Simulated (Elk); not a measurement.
# InRh (Pm-3m): optical spectra

Method: PBEsol, all-electron APW+lo in Elk 11.2.3 with local patches, scalar-relativistic.

The folder already holds the converged ground state and the states on this k mesh.

The species files are Elk's own with the sphere radii set to Rh 2.41, In 2.41 bohr.

Command line:

```sh
OMP_NUM_THREADS=1 elk
```

elk.in:

```
tasks
  121

xctype
  22

rgkmax
  7.5

gmaxvr
  10.0

lmaxapw
  9

lmaxo
  7

lmaxi
  2

nrmtscf
  1.5

lradstp
  4

nempty
  11

epspot
  1e-06

epsengy
  0.0001

maxscl
  150

swidth
  0.005

lorbcnd
  .true.

nxlo
  3

intraband
  .true.

sppath
  './'

avec
  6.03956469430 0.00000000000 0.00000000000
  0.00000000000 6.03956469430 0.00000000000
  0.00000000000 0.00000000000 6.03956469430

atoms
  2
  'In.in'
  1
  0.500000000000 0.500000000000 0.500000000000   0.000 0.000 0.000
  'Rh.in'
  1
  0.000000000000 0.000000000000 0.000000000000   0.000 0.000 0.000

ngridk
  16 16 16

wplot
  100 100 0
  0.007350 0.742336

optcomp
  1 1
  2 2
  3 3
```

Output:

```
| Elk code version 11.2.3 started |

| Current task : 121 |

Info(findsymcrys): atomic basis shift (lattice) :
  0.5000000000      0.5000000000      0.5000000000
See GEOMETRY.OUT for new atomic positions

Info(dielectric):
 dielectric tensor written to EPSILON_ij.OUT
 optical conductivity written to SIGMA_ij.OUT
 plasma frequency written to PLASMA_ij.OUT
 for components
  i = 1, j = 1
  i = 2, j = 2
  i = 3, j = 3

| Elk code stopped |
```

The tasks finished; they iterate nothing.

### Optical peaks

Independent-particle optical response of a crystal from Kohn-Sham bands on the k mesh, Lorentzian lines, Drude term, no local fields or excitons; Cartesian axes as in the input; a zero of eps1 gives a sharp plasmon only where eps2 is small.

| Item | Value |
| --- | --- |
| Window top | 20 eV |
| Line width | 0.1361 eV |
| Further gaussian width | 0.3 eV |
| ε₁ rises through zero at x | 1.52, 12.55, 16.35 eV |
| ε₂ there x | 17.68, 1.88, 1.17 |
| Plasma energy (x, y, z) | 5.067, 5.067, 5.067 eV |
| Reflectivity at 1 eV, x-polarised | 0.6585 |
| Reflectivity at 2 eV, x-polarised | 0.4888 |
| Reflectivity at 3 eV, x-polarised | 0.4202 |

### Optical constants

Normal incidence from vacuum, light polarised along x.

| Property | Result |
| --- | --- |
| Line width | 0.1361 eV |
| Further gaussian width | 0.3 eV |

```
photon energy (eV)  refractive index  extinction  reflectivity  loss function  absorption (×10⁵ cm⁻¹)
               0.8             2.657        5.34        0.7463         0.0224                    4.33
               1.6             2.992       2.928        0.5117          0.057                   4.748
               2.4             2.593        2.42        0.4472         0.0793                   5.886
               3.2             2.178         2.1        0.3995         0.1092                    6.81
                 4             2.208       1.393         0.278         0.1324                   5.648
               4.8             2.694       1.625        0.3384         0.0894                   7.908
               5.6             2.492       1.822        0.3575            0.1                   10.34
               6.4             2.368       2.279        0.4272         0.0925                   14.78
               7.2             1.663       2.391        0.4807         0.1105                   17.45
                 8             1.225       2.061        0.4673         0.1528                   16.71
               8.8              1.04       1.774        0.4309         0.2063                   15.82
               9.6             0.955       1.581        0.3959         0.2594                   15.39
              10.4             0.892       1.331        0.3334         0.3601                   14.04
              11.2             0.911       1.226        0.2931         0.4104                   13.92
                12             0.894       1.074        0.2456         0.5037                   13.06
              12.8              1.03       0.971        0.1863         0.4985                   12.59
              13.6             0.994       1.115        0.2383          0.445                   15.38
              14.4             0.851       1.066        0.2539          0.524                   15.56
              15.2             0.761       0.946        0.2382         0.6634                   14.57
                16             0.757        0.81        0.1911         0.8121                   13.13
              16.8               0.8       0.726        0.1505         0.8522                   12.37
              17.6             0.758       0.704        0.1547         0.9324                   12.56
              18.4             0.774       0.561        0.1056           1.04                   10.46
              19.2             0.877       0.531         0.078         0.8437                   10.33
                20             0.906       0.536        0.0756         0.7914                   10.87
```

Dielectric function:

* Line width: 0.1361 eV
* Further gaussian width: 0.3 eV

| photon energy (eV) | dielectric real xx | dielectric imag xx |
| --- | --- | --- |
| 0.4 | -113.1 | 73.39 |
| 0.8 | -21.46 | 28.38 |
| 1.2 | -4.321 | 18.99 |
| 1.6 | 0.379 | 17.52 |
| 2 | 0.09 | 15 |
| 2.4 | 0.871 | 12.55 |
| 2.8 | 0.653 | 11.33 |
| 3.2 | 0.335 | 9.147 |
| 3.6 | 1.168 | 7.13 |
| 4 | 2.935 | 6.152 |
| 4.4 | 4.685 | 6.907 |
| 4.8 | 4.614 | 8.758 |
| 5.2 | 3.212 | 9.168 |
| 5.6 | 2.89 | 9.081 |
| 6 | 2.464 | 10.02 |
| 6.4 | 0.417 | 10.79 |
| 6.8 | -1.843 | 9.775 |
| 7.2 | -2.953 | 7.953 |
| 7.6 | -3.128 | 6.216 |
| 8 | -2.747 | 5.048 |
| 8.4 | -2.408 | 4.324 |
| 8.8 | -2.067 | 3.69 |
| 9.2 | -1.713 | 3.349 |
| 9.6 | -1.589 | 3.019 |
| 10 | -1.338 | 2.595 |
| 10.4 | -0.977 | 2.375 |
| 10.8 | -0.739 | 2.335 |
| 11.2 | -0.673 | 2.234 |
| 11.6 | -0.532 | 2.044 |
| 12 | -0.353 | 1.92 |
| 12.4 | -0.106 | 1.84 |
| 12.8 | 0.119 | 1.999 |
| 13.2 | 0.021 | 2.246 |
| 13.6 | -0.256 | 2.218 |
| 14 | -0.369 | 2.014 |
| 14.4 | -0.412 | 1.815 |
| 14.8 | -0.38 | 1.611 |
| 15.2 | -0.316 | 1.438 |
| 15.6 | -0.193 | 1.289 |
| 16 | -0.083 | 1.226 |
| 16.4 | 0.013 | 1.158 |
| 16.8 | 0.113 | 1.162 |
| 17.2 | 0.097 | 1.176 |
| 17.6 | 0.078 | 1.067 |
| 18 | 0.152 | 0.942 |
| 18.4 | 0.285 | 0.868 |
| 18.8 | 0.419 | 0.874 |
| 19.2 | 0.487 | 0.93 |
| 19.6 | 0.512 | 0.956 |
| 20 | 0.533 | 0.971 |

Known limits: basis or tolerance not converged; filled d bands lie too high at this level, so their transitions start too early; this read-out of Elk was held against a second program or published values on a few crystals only; settings unsound, results are not properties of the crystal; spectra summed at the mesh points alone.

It took 16 s on 1 thread of Arm Neoverse V2, on a shared host, peak memory 0.04 GiB.
